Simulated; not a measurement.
Here is a calculation.

The input input.yaml:

```yaml
crystal:
  lattice:
    - [0.0, 2.179, 2.179]
    - [2.179, 0.0, 2.179]
    - [2.179, 2.179, 0.0]
  atoms:
    - { symbol: Si, position: [0.0, 0.0, 0.0] }
    - { symbol: C, position: [0.75, 0.75, 0.75] }
kpoints:
  mp_grid: { grid: [10, 10, 10] }
scf:
  occupations: { method: fermi_dirac, width: 0.05 }
hamiltonian:
  xc: pbe
  pseudopotentials: { kind: all_electron, lapw: { basis_error: 0.001 } }
output:
  forces: true
  stress: true
relax:
  f_tol: 0.01
  max_steps: 60
  cell: {}
```

Potentials or basis: all-electron LAPW, scalar-relativistic.

Run with:

```sh
$ dft run input.yaml --threads 1 --pin off --max-ram 3072MiB --backend cpu --events-out ev --progress --plain --runs-dir out
```

Problem. Estimate the relaxed cell.

Solution. a = 3.097 Å, b = 3.097 Å, c = 3.097 Å, α = 60.00°, β = 60.00°, γ = 60.00°.

Problem. Predict the relaxed volume.

Solution. 10.50 Å³/atom.

Problem. Predict the space group after relaxing (to 0.05 Å).

Solution. F-43m (No. 216).

The path:
| step | energy change (eV) | largest force (eV/Å) | volume (Å³) |
| --- | --- | --- | --- |
| 1 | 0.0000 | 0.0000 | 20.69 |
| 2 | -0.0024 | 0.0000 | 20.85 |
| 3 | -0.0032 | 0.0000 | 21.00 |
| 4 | -0.0032 | 0.0000 | 21.00 |

PBE usually gives volumes a little too large and moduli too small. Zero-point motion and thermal expansion aren't in these numbers.

Timing: the PBE cell relaxation behind this (2 atoms in its input) took 17 s (wall time) on one thread of Arm Neoverse V1, with a peak memory of 0.25 GiB. The host was shared with other jobs. The program was a development build.
